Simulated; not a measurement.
# A run on TiAl2 that went wrong

Intended: TiAl2, r2SCAN, plane waves and PAW. The input:

```yaml
crystal:
  lattice:
    - [1.97955, -6.0472, 0.0]
    - [1.97955, 6.0472, 0.0]
    - [0.0, 0.0, 4.0315]
  atoms:
    - { symbol: Ti, position: [0.6402220074, 0.3504307192, -0.0046125861] }
    - { symbol: Ti, position: [0.4000301168, 0.7078087143, -0.055613894] }
    - { symbol: Al, position: [-0.0013734884, 0.0171322485, -0.0036138203] }
    - { symbol: Al, position: [0.7532650919, 0.121112459, 0.5109833159] }
    - { symbol: Al, position: [0.2100219324, 0.8488041382, 0.4984910581] }
    - { symbol: Al, position: [0.445320523, 0.4707708193, 0.4756947096] }
basis:
  ecutwfc: 500
kpoints:
  mp_grid: { grid: [6, 6, 6] }
hamiltonian:
  xc: r2scan
scf:
  occupations: { method: gaussian, width: 0.1 }
output:
  forces: true
  stress: true
  eigenvalues: true
relax:
  adjacent_minimum: "off"
  f_tol: 0.005
  max_steps: 1
  cell: { stress_tol: 0.05 }
```

Command:

```bash
dft run input.yaml --threads 1 --pin off --max-ram 2560MiB --backend cpu --events-out ev --progress --plain --runs-dir out
```

The program printed (HF is the Harris–Foulkes energy, dr2 the density residual in eV):

```text
Pseudopotential: Ti, paw, valence charge 12, recommended cutoff 500 eV (meta_gga)
Pseudopotential: Al, paw, valence charge 3, recommended cutoff 500 eV (meta_gga)
Crystal: 6 atoms, lattice volume = 96.520 Å³
Basis set: ecut = 500 eV, 2467 PW (Γ), exchange–correlation on 192×192×120 points (64 copies of the dense FFT grid, shifted against one another)
Bands: 24, of which v1, the nominal top of the filled ones, is band 18 counted from 1 (17 counted from 0)
Symmetry: 1 space group operations
Space group: P1 (ITA 1), of the structure as read, at distance tolerance 4.6e-5 Å
k-points: 112 of 216 (time reversal used)
PAW frozen core: Ti, regenerated for the run's functional (the file was generated under x = pbe(κ = 0.804, μ = 0.2195), c = pbe(β = 0.0667))
PAW frozen core: Al, regenerated for the run's functional (the file was generated under x = pbe(κ = 0.804, μ = 0.2195), c = pbe(β = 0.0667))
Initial density: superposition of atomic densities, corrected by the library's trained network
SCF iter   1: HF=-7171.498116 eV  Δρ=1.16e-2  dr2=1.42e-1  dr2_τ=5.16e-2
SCF iter   2: HF=-7171.575392 eV  Δρ=3.99e-3  dr2=1.86e-2  dr2_τ=3.15e-3
SCF iter   3: HF=-7171.575199 eV  Δρ=2.38e-3  dr2=5.34e-3  dr2_τ=1.57e-4
SCF iter   4: HF=-7171.576904 eV  Δρ=3.04e-3  dr2=1.90e-2  dr2_τ=6.75e-4  recentre
   ...
SCF iter  11: HF=-7171.575487 eV  Δρ=6.95e-7  dr2=7.25e-10  dr2_τ=3.03e-11
SCF iter  12: HF=-7171.575487 eV  Δρ=3.27e-7  dr2=2.05e-10  dr2_τ=7.67e-12
SCF iter  13: F=-7171.575487 eV  HF=-7171.575487 eV  Δρ=8.09e-8  dr2=1.16e-11  dr2_τ=4.09e-13
SCF 1 converged in 13 iterations: F = -7171.575487 eV  dr2 = 1.16e-11
relax step   1: F+E_penalty+E_count = -7171.57548742 eV  Δ(F+E_penalty+E_count) = +0.000e0 eV  max|allowed force component| = 4.225e0 eV/Å  Δτ_max = 0.0000 Å  P = +4.285 GPa  Ω = 96.520 Å³  (13 SCF iters, accepted)
Step failed. What follows is not a result of the run: it is the report of the last solve that finished, which converged after 13 SCF iterations.
Free energy (F): -7171.575487 eV
E sigma→0 (E₀):  -7171.567679 eV
Entropy (-TS):   -0.015617 eV (-2.603 meV/atom)
Fermi energy:    10.014244 eV
--- Forces (eV/Å), atoms counted from 1 ---
  atom   1  Ti     0.57316791    -0.39290484    -0.46795844
  atom   2  Ti    -3.53265455     0.83418708     3.33225808
  atom   3  Al     0.03519688    -0.62290535    -0.43697252
  atom   4  Al     4.22492720    -1.19194663    -1.98636011
  atom   5  Al    -2.20412585     2.16712236    -0.51410352
  atom   6  Al     0.90348780    -0.79353238     0.07310736
--- Stress (GPa, compression-positive) ---
        5.364324      -4.954155      -2.950257
       -4.954156       4.145565      -0.543888
       -2.950257      -0.543888       3.344594
  P = ⅓ Tr σ = 4.2848 GPa (42.848 kbar)
```

**Question.** What is the cause?
A. A Hubbard U on a shell that the atom lacks
B. No spin polarisation on a magnet
C. Lattice vectors converted from bohr twice
D. An SCF threshold too tight for the iterations allowed
E. A relaxation cut at too few steps

**Answer.** E. Forces or stress still stood over their tolerances at the last step allowed. The cure is more steps.

Mended input, as a difference:

```diff
 relax:
-  max_steps: 1
+  max_steps: 100
```

With the mended input the run converges and gives a pressure of -0.01 GPa, no gap.

Time of the mended run: 7.1 min on 1 thread of Arm Neoverse V1 (shared host), peak memory 0.75 GiB.